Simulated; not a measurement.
**MoC: an axial (c/a) deformation path**

One table from this session's results is given with a row withheld; the runs are named, their logs left out.

Program: an electronic-structure code. Level of theory: DFT PBEsol, scalar-relativistic, plane waves, PAW. These are calculated values, not measurements.

1 further run of the same task is left out (set aside as unsound or not needed).

**The starting structure**

The structure is hexagonal, space group P-6m2 (No. 187). The conventional cell has a = 2.912 Å, b = 2.912 Å, c = 2.820 Å, α = 90.00°, β = 90.00°, γ = 120.00°. Mo (site symmetry -6m2) has 6 C at 2.19 Å as nearest neighbours. C (site symmetry -6m2) is surrounded by 6 Mo at 2.19 Å.

Structure file:

```cif
data_structure
_symmetry_space_group_name_H-M 'P 1'
_symmetry_Int_Tables_number 1
_cell_length_a 2.9120
_cell_length_b 2.9120
_cell_length_c 2.8204
_cell_angle_alpha 90.000
_cell_angle_beta 90.000
_cell_angle_gamma 120.000
_cell_volume 20.71
loop_
_atom_site_label
_atom_site_type_symbol
_atom_site_fract_x
_atom_site_fract_y
_atom_site_fract_z
_atom_site_occupancy
Mo1 Mo 0.00000 0.00000 0.00000 1
C1 C 0.33333 0.66667 0.50000 1
```

The structure comes from the Materials Project (structure only).

Set-up of the first run:

Input file input.yaml:

```yaml
crystal:
  lattice:
    - [2.9119914325, 0.0, 0.0]
    - [-1.4559957163, 2.5218585562, 0.0]
    - [0.0, 0.0, 2.82037804]
  atoms:
    - { symbol: Mo, position: [0.0, 0.0, 0.0] }
    - { symbol: C, position: [0.33333333, 0.66666667, 0.5] }
basis:
  ecutwfc: 420
kpoints:
  mp_grid: { grid: [9, 9, 6] }
hamiltonian:
  xc: pbesol
scf:
  occupations: { method: gaussian, width: 0.1 }
output:
  forces: true
  stress: true
  eigenvalues: true
```

Among the steps run: A first look at the start; The reference: the undisturbed cell on the scan's mesh; ρ = 0.850; At ρ = 1.200; ρ = 0.920; At ρ = 1.100; Point ρ = 0.960; ρ = 1.050; ρ = 0.800.

One table of the session follows, with a row left open; its other results are not shown here.

Collected from the runs (energy zero: the undisturbed cell):

```
    ρ  ΔE (meV/atom)  pressure (GPa)
0.800          691.4            16.5
0.850              ?               ?
0.920           95.6            -1.4
0.960           22.6            -4.7
1.000            0.0            -6.9
1.050           31.4            -8.4
1.100          116.7            -8.6
1.200          408.9            -6.5
```

Estimate the missing values for ρ = 0.850.

Worked estimate for «ΔE (meV/atom)». A straight line through the neighbours (0.800, 691.4) and (0.920, 95.6) gives 691.4 + (95.6 − 691.4) × (0.850 − 0.800) / (0.920 − 0.800) = 443.2; a parabola fitted to 3 rows on both sides gives 374.5.

The run gave: ΔE (meV/atom): 368.8; pressure (GPa): 7.4. In «ΔE (meV/atom)» the line misses by +74.4 and the parabola by +5.7.

Time and hardware: 9 of the runs behind this (PBEsol single point; inputs of 2 atoms) needed 1.4 to 28 s of wall time each (median 19 s), on one thread (processor not recorded). The program was a development build.
